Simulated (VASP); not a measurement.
# AlAs (F-43m) in VASP: further runs

One crystal, AlAs, is run at these levels: PBE; tasks: G0W0 quasiparticle levels.

All numbers are computed with VASP 6.6.1; they aren't measurements. Logs are shortened: lines on timing, memory, paths and dates and some standing lists are left out, and cuts for length are marked.

### 1 The structure

The structure is cubic, space group F-43m (No. 216). The conventional cell has a = 5.661 Å, b = 5.661 Å, c = 5.661 Å, α = 90.00°, β = 90.00°, γ = 90.00°. As (site symmetry -43m) is surrounded by 4 Al at 2.45 Å. Al (site symmetry -43m) is surrounded by 4 As at 2.45 Å.

### 2 G0W0 quasiparticle levels, PBE

Contents of POSCAR:

```
AlAs
1.0
    0.0000000000      2.8304000000      2.8304000000
    2.8304000000      0.0000000000      2.8304000000
    2.8304000000      2.8304000000      0.0000000000
As Al
1 1
Direct
    0.7500000000      0.7500000000      0.7500000000
    0.0000000000      0.0000000000      0.0000000000
```

Contents of INCAR.step1:

```
PREC     = Accurate       # precision mode
ENCUT    = 450            # plane-wave cutoff, eV
EDIFF    = 1E-8           # SCF threshold, eV
ISMEAR   = 0              # smearing method
SIGMA    = 0.01           # smearing width, eV
LREAL    = False          # projectors in reciprocal space
LASPH    = True           # aspherical terms in the spheres
NELM     = 100            # most SCF steps
ALGO     = Normal         # electronic algorithm
LWAVE    = True           # write WAVECAR
LCHARG   = False          # write CHGCAR
GGA      = PE             # functional
```

Contents of INCAR.step2:

```
PREC     = Accurate       # precision mode
ENCUT    = 450            # plane-wave cutoff, eV
EDIFF    = 1E-8           # SCF threshold, eV
ISMEAR   = 0              # smearing method
SIGMA    = 0.01           # smearing width, eV
LREAL    = False          # projectors in reciprocal space
LASPH    = True           # aspherical terms in the spheres
NELM     = 1              # most SCF steps
ALGO     = Exact          # electronic algorithm
LWAVE    = True           # write WAVECAR
LCHARG   = False          # write CHGCAR
GGA      = PE             # functional
NBANDS   = 31             # bands
LOPTICS  = True           # frequency-dependent dielectric function
ISTART   = 1
```

Contents of INCAR.step3:

```
PREC     = Accurate       # precision mode
ENCUT    = 450            # plane-wave cutoff, eV
EDIFF    = 1E-8           # SCF threshold, eV
ISMEAR   = 0              # smearing method
SIGMA    = 0.01           # smearing width, eV
LREAL    = False          # projectors in reciprocal space
LASPH    = True           # aspherical terms in the spheres
ALGO     = EVGW0          # electronic algorithm
LWAVE    = False          # write WAVECAR
LCHARG   = False          # write CHGCAR
GGA      = PE             # functional
NELMGW   = 1            
NBANDS   = 31             # bands
ENCUTGW  = 150            # cutoff of the response function
NOMEGA   = 48             # frequency points
PRECFOCK = Fast         
ISTART   = 1            
NBANDSGW = 12
```

Contents of KPOINTS:

```
Automatic mesh
0
Gamma
  3 3 3
```

Potentials or basis: VASP PAW PBE potentials, release 64 (As_GW, Al_GW).

The run is started by

```sh
$ cat potpaw_PBE.64/As_GW/POTCAR potpaw_PBE.64/Al_GW/POTCAR > POTCAR
$ cp INCAR.step1 INCAR
$ mpirun -np 1 vasp_std > vasp.out
$ cp INCAR.step2 INCAR
$ mpirun -np 1 vasp_std > vasp.out
$ cp INCAR.step3 INCAR
$ mpirun -np 1 vasp_std > vasp.out
```

OUTCAR:

```text
PREC = Accurate
   ENCUT = 450
   EDIFF = 1E-8
   ISMEAR = 0
   LREAL = False
   LASPH = True
   GGA = PE
   NELMGW = 1
   ENCUTGW = 150
   PRECFOCK = Fast
   ISTART = 1

 Found      4 irreducible k-points:

 Following reciprocal coordinates:
            Coordinates               Weight
  0.000000  0.000000  0.000000      1.000000
  0.333333  0.000000  0.000000      8.000000
  0.333333  0.333333  0.000000      6.000000
 -0.333333  0.333333  0.000000     12.000000
   k-points           NKPTS =      4   k-points in BZ     NKDIM =     27   number of bands    NBANDS=     31
   number of dos      NEDOS =    301   number of ions     NIONS =      2
   total plane-waves  NPLWV =  21952
   dimension x,y,z NGX =    28 NGY =   28 NGZ =   28
   dimension x,y,z NGXF=    56 NGYF=   56 NGZF=   56
   ions per type =               1   1
   NGX,Y,Z   is equivalent  to a cutoff of  11.63, 11.63, 11.63 a.u.
   NGXF,Y,Z  is equivalent  to a cutoff of  23.26, 23.26, 23.26 a.u.
 SYSTEM =  unknown system
   PREC   = accura    normal or accurate (medium, high low for compatibility)
   ISTART =      1    job   : 0-new  1-cont  2-samecut
   ICHARG =      0    charge: 1-file 2-atom 10-const
   ISPIN  =      1    spin polarized calculation?
   LNONCOLLINEAR =      F non collinear calculations
   LSORBIT =      F    spin-orbit coupling
   LASPH  =      T    aspherical Exc in radial PAW
   ENCUT  =  450.0 eV  33.07 Ry    5.75 a.u.   6.92  6.92  6.92*2*pi/ulx,y,z
   NELM   =     60;   NELMIN=  2; NELMDL=  0     # of ELM steps
   EDIFF  = 0.1E-07   stopping-criterion for ELM
   LREAL  =      F    real-space projection
   EDIFFG = 0.1E-06   stopping-criterion for IOM
   NSW    =      0    number of steps for IOM
   IBRION =     -1    ionic relax: 0-MD 1-quasi-New 2-CG
   NFREE  =      0    steps in history (QN), initial steepest desc. (CG)
   ISIF   =      0    stress and relaxation
   ISYM   =      3    0-nonsym 1-usesym 2-fastsym
   POTIM  = 0.5000    time-step for ionic-motion
   TEBEG  =    0.0;   TEEND  =   0.0 temperature during run
   PSTRESS=    0.0 pullay stress
   NELECT =       8.0000    total number of electrons
   NUPDOWN=      -1.0000    fix difference up-down
   EMIN   =  10.00;   EMAX   =-10.00  energy-range for DOS
   EFERMI =   0.00;   METHOD = LEGACY
   ISMEAR =     0;   SIGMA  =   0.01  broadening in eV -4-tet -1-fermi 0-gaus
   EFERMI_NEDOS =   21; number of points for ismear=-14 and -15
   IALGO  =     38    algorithm
   IMIX   =      4    mixing-type and parameters
     AMIX     =   0.40;   BMIX     =  1.00
     AMIX_MAG =   1.60;   BMIX_MAG =  1.00
  volume/ion in A,a.u.               =      22.67       153.02
  Fermi-wavevector in a.u.,A,eV,Ry     =   0.918150  1.735052 11.469706  0.843000
  Thomas-Fermi vector in A             =   2.043199
   LORBIT       =      0    0 simple, 1 ext, 2 COOP (PROOUT), +10 PAW based schemes
   GGA     = PE    functional components
   LHFCALC =     T    Hartree Fock is set to
   PRECFOCK=fast      Normal, Fast or Accurate (Low or Medium for compatibility)
   ENCUT4O =  -1.0   cutoff for four orbital integrals eV
   NKREDX  =     1    reduce k-point grid by
   NKREDY  =     1    reduce k-point grid by
   NKREDZ  =     1    reduce k-point grid by
   AEXX    =    1.0000 exact exchange contribution
   HFSCREEN=    0.0000 screening length (either q_TF or 0.3 A-1)
   HFSCREENC=   0.0000 screening length for correlation (either q_TF or 0.3 A-1)
   ENCUTFOCK=  -1.0 apply spherical cutoff to Coloumb kernel
   IVDW    =     0    specifies the selected vdW correction
   LEPSILON=     F    determine dielectric tensor
   LRPA    =     F    only Hartree local field effects (RPA)
   LRPAFORCE           =     F    calculate RPA forces
   ENCUTGW             = 150.0    cutoff for response function in eV
   ENCUTGWSOFT         = 120.0    soft cutoff for Coulomb kernel in GW response function in eV
   ENCUTLF             =  -1.0    cutoff for local field effects
   NELMGW              =     1    number of iterations in solving QP/BSE equation
   NELMHF              =     1    number of iterations in the inner HF iteration
   NKREDLFX            =     1    NKREDLFY  =   1   NKREDLFZ  =   1
 non-spin polarized calculation
 Gauss-broadening in eV      SIGMA  =   0.01
  energy-cutoff  :      450.00
  volume of cell :       45.35
 maximum number of plane-waves:      1002
  NGX = 16; NGY = 16; NGZ = 16
   NGX = 13   NGY = 13   NGZ = 13
 maximum number of plane-waves:       194

 QP shifts <psi_nk| G(iteration)W_0 |psi_nk>: iteration 1
 for sc-GW calculations column KS-energies equals QP-energies in previous step
 and V_xc(KS)=  KS-energies - (<T + V_ion + V_H > + <T+V_H+V_ion>^1  + <V_x>^1)

 k-point   1 :       0.0000    0.0000    0.0000
  band No.  KS-energies  QP-energies   sigma(KS)   V_xc(KS)     V^pw_x(r,r')   Z            occupation Imag(sigma)

      1      -8.3334      -8.6266     -11.2819     -10.8834     -17.8582       0.7359       2.0000       1.2746
      2       3.5353       3.4117     -11.4556     -11.2964     -13.6192       0.7767       2.0000       0.0846
      3       3.5353       3.4117     -11.4556     -11.2964     -13.6192       0.7767       2.0000       0.0846
      4       3.5353       3.4117     -11.4556     -11.2964     -13.6192       0.7767       2.0000       0.0846
      5       5.5669       6.3490      -8.9065      -9.9194      -5.1830       0.7721       0.0000      -0.0853
      6       7.7457       8.2648      -8.4447      -9.1275      -4.4303       0.7602       0.0000      -0.1082
      7       7.7457       8.2648      -8.4447      -9.1275      -4.4303       0.7602       0.0000      -0.1082
      8       7.7457       8.2648      -8.4447      -9.1275      -4.4303       0.7602       0.0000      -0.1082
      9      12.3652      12.5594      -7.1935      -7.4384      -2.1530       0.7927       0.0000      -0.3548
     10      12.4762      13.0795      -8.2726      -9.0745      -3.6484       0.7523       0.0000      -0.2137
     11      12.4762      13.0795      -8.2726      -9.0745      -3.6484       0.7523       0.0000      -0.2137
     12      14.9039      15.1735      -7.2114      -7.5650      -1.9594       0.7625       0.0000      -0.5440

 k-point   2 :       0.3333    0.0000    0.0000
  band No.  KS-energies  QP-energies   sigma(KS)   V_xc(KS)     V^pw_x(r,r')   Z            occupation Imag(sigma)
[... 33 lines left out ...]
      1      -6.4706      -6.5523     -11.8562     -11.7393     -17.8755       0.6995       2.0000       0.8601
      2      -1.5716      -1.9578     -10.5040      -9.9714     -13.9439       0.7250       2.0000       0.2319
      3      -0.0238      -0.4136     -10.1763      -9.6572     -12.8616       0.7509       2.0000       0.1495
      4       1.9772       1.7203     -10.9883     -10.6484     -13.3800       0.7557       2.0000       0.1036
      5       6.0685       6.4230      -7.8866      -8.3442      -4.1210       0.7748       0.0000      -0.0868
      6       9.8457      10.3940      -8.7239      -9.4414      -4.5482       0.7641       0.0000      -0.1734
      7      10.7797      11.3659      -8.5334      -9.3165      -3.8466       0.7485       0.0000      -0.2398
      8      11.0998      11.7363      -8.7049      -9.5560      -3.9734       0.7479       0.0000      -0.2512
      9      11.4261      11.9888      -8.5167      -9.2668      -3.8191       0.7501       0.0000      -0.2478
     10      12.3725      12.8787      -8.1992      -8.8635      -3.5306       0.7621       0.0000      -0.2749
     11      17.8105      18.2133      -7.4870      -8.0199      -2.0343       0.7559       0.0000      -0.6970
     12      18.2421      18.6443      -7.6188      -8.1484      -2.0993       0.7595       0.0000      -0.7656
```

OUTCAR.step2:

```text
PREC = Accurate
   ENCUT = 450
   EDIFF = 1E-8
   ISMEAR = 0
   LREAL = False
[... 517 lines left out ...]
     0.00000    23.32450    23.32450    23.32450    -0.00000    -0.00000     0.00000
     0.59961    24.23897    24.23897    24.23897    -0.00000    -0.00000     0.00000
     1.19923    27.84293    27.84293    27.84293    -0.00000    -0.00000     0.00000
     1.79884    41.76016    41.76016    41.76016    -0.00000    -0.00000     0.00000
     2.39846    26.51188    26.51188    26.51188    -0.00000    -0.00000     0.00000
     2.99807    11.48925    11.48925    11.48925    -0.00000    -0.00000     0.00000
[... 92 lines left out ...]
    58.76222     0.90013     0.90013     0.90013     0.00000     0.00000    -0.00000
    59.36183     0.90218     0.90218     0.90218     0.00000     0.00000    -0.00000
```

Run time: 12 s. Hardware: 1 thread of Intel Xeon 6975P-C (Granite Rapids), shared host; peak memory 0.28 GiB.

These settings aren't checked as converged: the numbers below hold their error.

Results:

- Band gap on the k mesh, mean-field level: 1.92 eV, indirect (least direct gap 2.03 eV)
- Quasiparticle gap: 2.34 eV
- Least direct quasiparticle gap: 2.94 eV

Caveat: the k mesh is coarse (spacing up to 0.64 Å⁻¹), so the values aren't converged; bands, screening cutoff and mesh are small and nothing is extrapolated, so the quasiparticle values aren't converged; an odd mesh through Γ misses points on the zone boundary, where band edges often lie.

### 3 G0W0 quasiparticle levels, PBE

POSCAR is that of step 2.

INCAR.step1 is that of step 2.

INCAR.step2 is that of step 2.

Edit INCAR.step3 of step 2 so:

```diff
@@ -13,3 +13,3 @@
 NBANDS   = 31             # bands
-ENCUTGW  = 150            # cutoff of the response function
+ENCUTGW  = 100            # cutoff of the response function
 NOMEGA   = 48             # frequency points
```

Contents of KPOINTS:

```
Automatic mesh
0
Gamma
  4 4 4
```

Potentials or basis: VASP PAW PBE potentials, release 64 (As_GW, Al_GW).

The run is started by

```sh
$ cat potpaw_PBE.64/As_GW/POTCAR potpaw_PBE.64/Al_GW/POTCAR > POTCAR
$ cp INCAR.step1 INCAR
$ mpirun -np 1 vasp_std > vasp.out
$ cp INCAR.step2 INCAR
$ mpirun -np 1 vasp_std > vasp.out
$ cp INCAR.step3 INCAR
$ mpirun -np 1 vasp_std > vasp.out
```

OUTCAR:

```text
PREC = Accurate
   ENCUT = 450
   EDIFF = 1E-8
   ISMEAR = 0
   LREAL = False
   LASPH = True
   GGA = PE
   NELMGW = 1
   ENCUTGW = 100
   PRECFOCK = Fast
   ISTART = 1

 Found      8 irreducible k-points:

 Following reciprocal coordinates:
            Coordinates               Weight
  0.000000  0.000000  0.000000      1.000000
  0.250000  0.000000  0.000000      8.000000
  0.500000  0.000000  0.000000      4.000000
  0.250000  0.250000  0.000000      6.000000
  0.500000  0.250000  0.000000     24.000000
 -0.250000  0.250000  0.000000     12.000000
   k-points           NKPTS =      8   k-points in BZ     NKDIM =     64   number of bands    NBANDS=     31
   number of dos      NEDOS =    301   number of ions     NIONS =      2
   total plane-waves  NPLWV =  21952
   dimension x,y,z NGX =    28 NGY =   28 NGZ =   28
   dimension x,y,z NGXF=    56 NGYF=   56 NGZF=   56
   ions per type =               1   1
   NGX,Y,Z   is equivalent  to a cutoff of  11.63, 11.63, 11.63 a.u.
   NGXF,Y,Z  is equivalent  to a cutoff of  23.26, 23.26, 23.26 a.u.
 SYSTEM =  unknown system
   PREC   = accura    normal or accurate (medium, high low for compatibility)
   ISTART =      1    job   : 0-new  1-cont  2-samecut
   ICHARG =      0    charge: 1-file 2-atom 10-const
   ISPIN  =      1    spin polarized calculation?
   LNONCOLLINEAR =      F non collinear calculations
   LSORBIT =      F    spin-orbit coupling
   LASPH  =      T    aspherical Exc in radial PAW
   ENCUT  =  450.0 eV  33.07 Ry    5.75 a.u.   6.92  6.92  6.92*2*pi/ulx,y,z
   NELM   =     60;   NELMIN=  2; NELMDL=  0     # of ELM steps
   EDIFF  = 0.1E-07   stopping-criterion for ELM
   LREAL  =      F    real-space projection
   EDIFFG = 0.1E-06   stopping-criterion for IOM
   NSW    =      0    number of steps for IOM
   IBRION =     -1    ionic relax: 0-MD 1-quasi-New 2-CG
   NFREE  =      0    steps in history (QN), initial steepest desc. (CG)
[... 17 lines left out ...]
  Thomas-Fermi vector in A             =   2.043199
   LORBIT       =      0    0 simple, 1 ext, 2 COOP (PROOUT), +10 PAW based schemes
   GGA     = PE    functional components
   LHFCALC =     T    Hartree Fock is set to
   PRECFOCK=fast      Normal, Fast or Accurate (Low or Medium for compatibility)
   ENCUT4O =  -1.0   cutoff for four orbital integrals eV
   NKREDX  =     1    reduce k-point grid by
   NKREDY  =     1    reduce k-point grid by
   NKREDZ  =     1    reduce k-point grid by
   AEXX    =    1.0000 exact exchange contribution
   HFSCREEN=    0.0000 screening length (either q_TF or 0.3 A-1)
   HFSCREENC=   0.0000 screening length for correlation (either q_TF or 0.3 A-1)
   ENCUTFOCK=  -1.0 apply spherical cutoff to Coloumb kernel
   IVDW    =     0    specifies the selected vdW correction
   LEPSILON=     F    determine dielectric tensor
   LRPA    =     F    only Hartree local field effects (RPA)
   LRPAFORCE           =     F    calculate RPA forces
   ENCUTGW             = 100.0    cutoff for response function in eV
   ENCUTGWSOFT         =  80.0    soft cutoff for Coulomb kernel in GW response function in eV
   ENCUTLF             =  -1.0    cutoff for local field effects
   NELMGW              =     1    number of iterations in solving QP/BSE equation
   NELMHF              =     1    number of iterations in the inner HF iteration
   NKREDLFX            =     1    NKREDLFY  =   1   NKREDLFZ  =   1
 non-spin polarized calculation
 Gauss-broadening in eV      SIGMA  =   0.01
  energy-cutoff  :      450.00
  volume of cell :       45.35
 maximum number of plane-waves:       992
  NGX = 16; NGY = 16; NGZ = 16
   NGX = 13   NGY = 13   NGZ = 13
 maximum number of plane-waves:       113
 NGX is ok and might be reduce to    14

 QP shifts <psi_nk| G(iteration)W_0 |psi_nk>: iteration 1
 for sc-GW calculations column KS-energies equals QP-energies in previous step
 and V_xc(KS)=  KS-energies - (<T + V_ion + V_H > + <T+V_H+V_ion>^1  + <V_x>^1)

 k-point   1 :       0.0000    0.0000    0.0000
  band No.  KS-energies  QP-energies   sigma(KS)   V_xc(KS)     V^pw_x(r,r')   Z            occupation Imag(sigma)

      1      -8.4035      -8.6303     -11.2373     -10.8924     -17.8861       0.6577       2.0000       1.1650
      2       3.4649       3.3626     -11.4155     -11.2821     -13.3000       0.7670       2.0000       0.0729
      3       3.4649       3.3626     -11.4155     -11.2821     -13.3000       0.7670       2.0000       0.0729
      4       3.4649       3.3626     -11.4155     -11.2821     -13.3000       0.7670       2.0000       0.0729
      5       5.5055       6.2977      -8.9098      -9.9365      -5.5075       0.7716       0.0000      -0.0767
      6       7.7235       8.2773      -8.4172      -9.1458      -4.5570       0.7601       0.0000      -0.1035
      7       7.7235       8.2773      -8.4172      -9.1458      -4.5570       0.7601       0.0000      -0.1035
      8       7.7235       8.2773      -8.4172      -9.1458      -4.5570       0.7601       0.0000      -0.1035
      9      12.3166      12.5795      -7.1723      -7.5191      -2.2453       0.7584       0.0000      -0.3037
     10      12.4506      13.0557      -8.2716      -9.0816      -3.6739       0.7470       0.0000      -0.2408
     11      12.4506      13.0557      -8.2716      -9.0816      -3.6739       0.7470       0.0000      -0.2408
     12      14.8750      15.1750      -7.2200      -7.6193      -2.0067       0.7514       0.0000      -0.5389
[... 68 lines left out ...]
      1      -7.0568      -7.1745     -11.5951     -11.4251     -17.7954       0.6923       2.0000       0.9829
      2      -1.0982      -1.4156     -10.5573     -10.1123     -13.8152       0.7133       2.0000       0.2020
      3       0.5811       0.2471     -10.3871      -9.9363     -12.8544       0.7408       2.0000       0.1214
      4       2.5603       2.3780     -11.1528     -10.9138     -13.1971       0.7625       2.0000       0.0825
      5       6.8400       7.3624      -8.2045      -8.8838      -4.4973       0.7689       0.0000      -0.0928
      6       9.2106       9.7387      -8.4638      -9.1620      -4.3417       0.7563       0.0000      -0.1462
      7       9.3448       9.9245      -8.4174      -9.1929      -4.0675       0.7475       0.0000      -0.1609
      8       9.7745      10.4310      -8.8204      -9.6898      -4.6926       0.7551       0.0000      -0.1560
      9      11.0920      11.5663      -8.0139      -8.6394      -3.6346       0.7584       0.0000      -0.2012
     10      13.7308      14.2594      -8.3055      -9.0263      -2.9565       0.7334       0.0000      -0.4547
     11      15.9261      16.4432      -7.7619      -8.4475      -2.4928       0.7543       0.0000      -0.5771
     12      17.1459      17.5265      -7.4298      -7.9311      -2.2233       0.7593       0.0000      -0.6330

 [... further k-points ...]
```

OUTCAR.step1:

```text
PREC = Accurate
   ENCUT = 450
   EDIFF = 1E-8
   ISMEAR = 0
   LREAL = False
[... 177 lines left out ...]
      4.24560      4.24560      4.24560        -0.000000     -0.000000     -0.000000
      0.00000      0.00000      0.00000         0.000000      0.000000      0.000000
 -----------------------------------------------------------------------------------
    total drift:                                0.000000      0.000000      0.000000

  FREE ENERGIE OF THE ION-ELECTRON SYSTEM (eV)
  ---------------------------------------------------
  free  energy   TOTEN  =        -9.2672745067 eV

  energy  without entropy=       -9.2672745067  energy(sigma->0) =       -9.26727451
```

It took 21 s on 1 thread of Intel Xeon 6975P-C (Granite Rapids), shared host; peak memory 0.33 GiB.

The run converged, but some of its settings lie outside the range that counts as converged, so its numbers aren't taken as properties of the crystal.

Results:

| Property | Result |
| --- | --- |
| Band gap on the k mesh, mean-field level | 1.41 eV, indirect (least direct gap 2.04 eV) |
| Quasiparticle gap | 1.79 eV |
| Least direct quasiparticle gap | 2.94 eV |

Caveat: the k mesh is coarse (spacing up to 0.48 Å⁻¹), so the values aren't converged; bands, screening cutoff and mesh are small and nothing is extrapolated, so the quasiparticle values aren't converged.

### 4 For comparison

An earlier run on the cell as given: functional PBE; potentials or basis VASP PAW PBE potentials, release 64 (As, Al); cutoff 520 eV; k mesh 8 × 8 × 8; occupations fermi-dirac, width 0.05 eV; no spin polarisation.

* Pressure: 2.8 GPa
* Band gap on the k mesh: 1.43 eV, indirect (least direct gap 2.06 eV)
